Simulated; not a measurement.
The system is LaZn5.

```
La Zn
1.0
     5.46540    0.00000    0.00000
    -2.73270    4.73318    0.00000
     0.00000    0.00000    4.25740
La Zn
1 5
Direct
  0.00000 0.00000 0.00000
  0.00000 0.50000 0.50000
  0.50000 0.50000 0.50000
  0.50000 0.00000 0.50000
  0.66667 0.33333 0.00000
  0.33333 0.66667 0.00000
```

| Quantity | Value |
| --- | --- |
| Program | unnamed code |
| Task | single point |
| Functional | PBE |
| Potentials or basis | built-in PAW |
| Cutoff | 420 eV (not typed: the program's choice for these potentials) |
| k mesh | 6 × 6 × 6 |
| Occupations | fermi-dirac, width 0.05 eV |
| Spin | no spin polarisation |

On this cell: pressure 0.3 GPa; largest force under 0.003 eV/Å; band gap on the k mesh none (metal or under the smearing width).

The same run follows on a disturbed copy (atoms moved at random, drawn with an rms of 0.05 Å):

```
La Zn
1.0
     5.46540    0.00000    0.00000
    -2.73270    4.73318    0.00000
     0.00000    0.00000    4.25740
La Zn
1 5
Direct
  0.99015 0.99175 0.99981
  0.99435 0.49315 0.50034
  0.49835 0.49402 0.48912
  0.50753 0.00567 0.50039
  0.67315 0.33552 0.99473
  0.32714 0.66416 0.99322
```

**Question.** What changes?

**Answer.** The energy (extrapolated to zero smearing) moves by +4.2 meV/atom; pressure 0.4 GPa; largest force 0.317 eV/Å; band gap on the k mesh none (metal or under the smearing width).

Forces in eV/Å, atoms in the order of the input:
```
La   0.220  0.224 -0.043
Zn   0.155  0.133 -0.106
Zn  -0.145  0.081  0.100
Zn  -0.078 -0.286 -0.092
Zn  -0.184 -0.119  0.062
Zn   0.031 -0.033  0.078
```

Stress tensor (GPa, compression positive):
```
 0.00 -0.29 -0.03
-0.29  0.31  0.01
-0.03  0.01  0.98
```

Timing: of two timed runs behind this (PBE single point; inputs of 6 atoms), the shorter needed 5.6 s of wall time and the longer 46 s, on 2 threads of Arm Neoverse V1. Launch command: `dft run input.yaml --threads 2 --pin off --max-ram 5120MiB --backend cpu --events-out ev --progress --plain --runs-dir out`. The hosts were shared with other jobs. The program was a development build.
